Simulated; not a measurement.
AlCuS₂: settings compared

Input:

```yaml
crystal:
  lattice:
    - [-2.65294561, 2.65294561, 5.19487099]
    - [2.65294561, -2.65294561, 5.19487099]
    - [2.65294561, 2.65294561, -5.19487099]
  atoms:
    - { symbol: Cu, position: [0.0, 0.0, 0.0] }
    - { symbol: Cu, position: [0.75, 0.25, 0.5] }
    - { symbol: Al, position: [0.5, 0.5, 0.0] }
    - { symbol: Al, position: [0.25, 0.75, 0.5] }
    - { symbol: S, position: [0.375, 0.393, 0.518] }
    - { symbol: S, position: [0.607, 0.125, 0.982] }
    - { symbol: S, position: [0.875, 0.857, 0.482] }
    - { symbol: S, position: [0.143, 0.625, 0.018] }
kpoints:
  mp_grid: { grid: [5, 5, 5], shift: [0, 0, 0] }
magnetization:
  spin_polarized: true
scf:
  occupations: { method: fermi_dirac }
hamiltonian:
  pseudopotentials: { kind: paw }
  xc: r2scan
basis:
  ecutwfc: 500
output:
  forces: true
  stress: true
  eigenvalues: true
```

Launch command:

```bash
dft run input.yaml --threads 1 --pin off --max-ram 2560MiB --backend cpu --events-out ev --progress --plain --runs-dir out
```

Origin of the cell: a database entry, scaled a little.

The smearing width isn't typed, so it takes its default of 0.1 eV.

Output of this run (shortened):

```
band count auto-derived: 43 (N_el = 68.0; filled up to band 34; 42 by the electrons, moments and atoms)
Pseudopotentials: kind: paw
Pseudopotential: Cu, paw, valence charge 19, recommended cutoff 500 eV (meta_gga), Cu.paw
Pseudopotential: Al, paw, valence charge 3, recommended cutoff 500 eV (meta_gga), Al.paw
Pseudopotential: S, paw, valence charge 6, recommended cutoff 500 eV (meta_gga), S.paw
Functional definition: r2SCAN
  exchange = r2scan_x(k0 = k0, k1 = k1, a1 = a1)
  correlation = r2scan_c
Crystal: 8 atoms, lattice volume = 146.249 Å³
Basis set: ecut = 500 eV, 3715 PW (Γ), exchange–correlation on 192×192×192 points (64 copies of the dense FFT grid, shifted against one another)
Bands: 43, of which v1, the nominal top of the filled ones, is band 34 counted from 1 (33 counted from 0)
[… 12 lines left out …]
Initial density: superposition of atomic densities (chi_scale 0.1, normalization cell, long waves kept (reshape's long-wave potential 0.01 eV rms))
Functional: x = r2scan, c = r2scan; τ floored in thin density (d = 2e-4 eV/Å³)
SCF iter   1: F=—  HF=-17974.368658 eV  Δρ=2.58e-2  dr2=3.48e0  dr2_τ=2.16e-2  dr2_m=0.00e0  M=0.000 μB ∫|m|=0.000 μB
SCF iter   2: F=—  HF=-17974.095428 eV  Δρ=1.41e-2  dr2=1.13e0  dr2_τ=4.44e-3  dr2_m=0.00e0  M=0.000 μB ∫|m|=0.000 μB  defer=49
SCF iter   3: F=—  HF=-17973.840613 eV  Δρ=9.93e-3  dr2=4.93e-1  dr2_τ=1.59e-3  dr2_m=7.70e-3  M=0.208 μB ∫|m|=0.208 μB  defer=46
SCF iter   4: F=—  HF=-17974.167249 eV  Δρ=1.06e-2  dr2=5.75e-1  dr2_τ=1.52e-3  dr2_m=6.49e-3  M=0.000 μB ∫|m|=0.020 μB  defer=46
SCF iter   5: F=—  HF=-17974.188191 eV  Δρ=7.43e-3  dr2=2.75e-1  dr2_τ=8.54e-4  dr2_m=0.00e0  M=0.000 μB ∫|m|=0.000 μB  defer=34
[… 3 lines left out …]
SCF iter   9: F=—  HF=-17974.241972 eV  Δρ=2.19e-4  dr2=2.57e-4  dr2_τ=1.90e-6  dr2_m=0.00e0  M=0.000 μB ∫|m|=0.000 μB  defer=29
SCF iter  10: F=—  HF=-17974.242161 eV  Δρ=2.05e-4  dr2=2.05e-4  dr2_τ=2.95e-7  dr2_m=0.00e0  M=0.000 μB ∫|m|=0.000 μB  defer=29
SCF iter  11: F=—  HF=-17974.242168 eV  Δρ=3.32e-5  dr2=3.45e-6  dr2_τ=1.33e-8  dr2_m=0.00e0  M=0.000 μB ∫|m|=0.000 μB  defer=29
SCF iter  12: F=—  HF=-17974.242161 eV  Δρ=9.59e-6  dr2=4.11e-7  dr2_τ=4.21e-9  dr2_m=0.00e0  M=0.000 μB ∫|m|=0.000 μB  defer=29
SCF iter  13: F=-17974.242161 eV  HF=-17974.242161 eV  Δρ=8.52e-7  dr2=4.10e-9  dr2_τ=4.79e-11  dr2_m=0.00e0  M=0.000 μB ∫|m|=0.000 μB
SCF 1 converged in 13 iterations: F = -17974.242161 eV  dr2 = 4.10e-9
SCF converged after 13 iterations
Magnetization: 0.0000 μB (34.0000 up, 34.0000 down)
Absolute magnetization: 0.0000 μB (∫|ρ↑−ρ↓|)
Spin contamination: 0.0000 ħ² per cell (⟨S²⟩ above its minimum at these occupations)
Per-site moments (μB) at R_I (Å): [(0.0, 0.964599), (0.0, 0.964599), (0.0, 0.918818), (0.0, 0.918818), (0.0, 0.918818), (0.0, 0.918818), (0.0, 0.918818), (0.0, 0.918818)]
Free energy (F): -17974.242161 eV
Harris-Foulkes:  -17974.242161 eV  (|F-HF|=1.78e-10)
Internal energy: -17974.242159 eV  (E = F + TS)
E sigma→0 (E₀):  -17974.242160 eV
Entropy (-TS):   -0.000002 eV (-0.000 meV/atom)
Fermi energy:    8.546550 eV
--- Per-component energies (eV) ---
  E_band       = -1060.742558
  E_kinetic    = 1082.611268
  E_local      = -13078.359793  (includes V_loc(G=0)·N_el)
  E_nonlocal   = 945.010505
  E_hartree    = 5844.311043
  E_xc         = -608.899151
  E_vxc        = -689.760333  (∫ρ·V_xc dr)
  E_paw        = -6760.702363  (= ΣΔE_a)
  E_vpaw       = -1046.366981  (= ΣTr[D̂ρ^β])
  E_aug_tail   = 0.000296  (compensation charges beyond the density's cutoff)
  E_vtau       = 37.501530  (kinetic-family band-sum trace: ∫τ·v_τ [+ j·A + Jᵃ·Aᵃ] dr)
  E_ewald      = -5397.052465
  E_core_change = -1.161499  (= ΣΔE_core)
  E_smearing   = -0.000002  (= −TS)
[… 6 lines left out …]
  atom   4  Al     0.000000     0.000000     0.000000
  atom   5  S     -0.723029    -0.000000     0.000000
  atom   6  S      0.000000     0.723029    -0.000000
  atom   7  S      0.723029    -0.000000     0.000000
  atom   8  S      0.000000    -0.723029     0.000000
  max |Σ_I F_I| component: 1.13e-16 eV/Å
--- Stress (GPa, compression-positive) ---
        1.385866       0.000000       0.000000
        0.000000       1.385866       0.000000
       -0.000000       0.000000       1.567351
  P = ⅓ Tr σ = 1.4464 GPa (14.464 kbar)
```

The same input was run again with these changes:

1. `basis.ecutwfc` 500 → "800 eV"; `magnetization` { spin_polarized: true } → default (starts: off); typed moments: none
2. `scf.mixing.preconditioner` default → kerker_dos; `scf.initial_density.chi_scale` default → 0.0
3. `scf.mixing.preconditioner` default → none; `kpoints.mp_grid.grid` [5, 5, 5] → [3, 3, 3]
4. `scf.lower_state_search` default → light; `scf.occupations.method` fermi_dirac → tetrahedron

| run | end | SCF iterations | P (GPa) | max force component (eV/Å) | gap on mesh (eV) | moment (μB) | ΔE(σ→0) (meV/atom) |
| --- | --- | --- | --- | --- | --- | --- | --- |
| base | converged | 13 | 1.45 | 0.723 | 2.35 | 0.00 | 0 |
| 1 | converged | 8 | 1.44 | 0.724 | 2.35 | – | -0.91 |
| 2 | converged | 12 | 1.45 | 0.723 | 2.35 | 0.00 | 0.00 |
| 3 | converged | 12 | 1.45 | 0.718 | 2.35 | 0.00 | 0.93 |
| 4 | converged | 13 | 1.45 | 0.723 | 2.35 | 0.00 | 0.00 |

Energies are compared only where functional, datasets, charge and starting cell are the same.

Caveats of the base run: spin is on but no moment was typed.

Run 4: forces and stress under tetrahedra may miss the slope of the energy.

The base run took 28 s of wall time on 1 CPU thread(s) of a shared host, from the program's own first density.
